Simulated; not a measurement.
**TiHg: moving Hg off its site**

TiHg, P4/mmm, a = 3.009 Å, c = 4.041 Å (as given, not relaxed at this level: -2.9 GPa). The structure is a COD entry; whether it is the stable form wasn't checked. The program: PBEsol, PAW, 420 eV, Γ-centred 16×16×12 mesh on 2 atoms, Gaussian smearing 0.15 eV; no spin polarisation.

```
Ti Hg
1.0
     3.00900    0.00000    0.00000
     0.00000    3.00900    0.00000
     0.00000    0.00000    4.04100
Ti Hg
1 1
Direct
  0.50000 0.50000 0.50000
  0.00000 0.00000 0.00000
```

Atom 2 (Hg) moves by x along the unit vector (-0.513, -0.513, -0.689), with its periodic images; all else is held. y is the free energy of the cell over the start, F the force along the path summed over the moved atoms. Symmetry makes y even in x.

| x (Å) | y (meV) | F (eV/Å) |
| --- | --- | --- |
| -0.5000 | 645.3 | 3.24 |
| -0.2500 | 130.2 | 1.13 |
| 0.0000 | 0.0 | 0.00 |
| 0.0625 | 7.5 | -0.24 |
| 0.1250 | 30.4 | -0.50 |
| 0.1875 | 70.5 | -0.79 |
| 0.3125 | ? | ? |
| 0.3750 | 322.6 | -2.00 |
| 0.4375 | 464.7 | -2.56 |

Fit y = c2 x² + c4 x⁴ to the energies of the other rows, give the force constant, and predict energy and force of the missing row.

Least squares on the rows shown. y = 1920.7 x² + 2644.5 x⁴. The force constant is 2 c2 = 3.84 eV/Å², for the cell as given, at -2.9 GPa (for all images moving together, not for a lone atom). The force −dy/dx at the missing row is -1.52 eV/Å (computed -1.53). At x = 0.3125 the fit asked for gives 212.8 meV. The run gave 212.8 meV, the same to the digits shown.

Spin–orbit coupling is left out, which can shift energies with elements as heavy as these.

Timing: 9 of the runs behind this (PBEsol single point; inputs of 2 atoms) needed 16 to 69 s of wall time each (median 49 s), on one thread of Arm Neoverse V1. Launch command: `dft run input.yaml --threads 1 --pin off --max-ram 2560MiB --backend cpu --events-out ev --progress --plain --runs-dir out`. The hosts were shared, and the program was a development build.
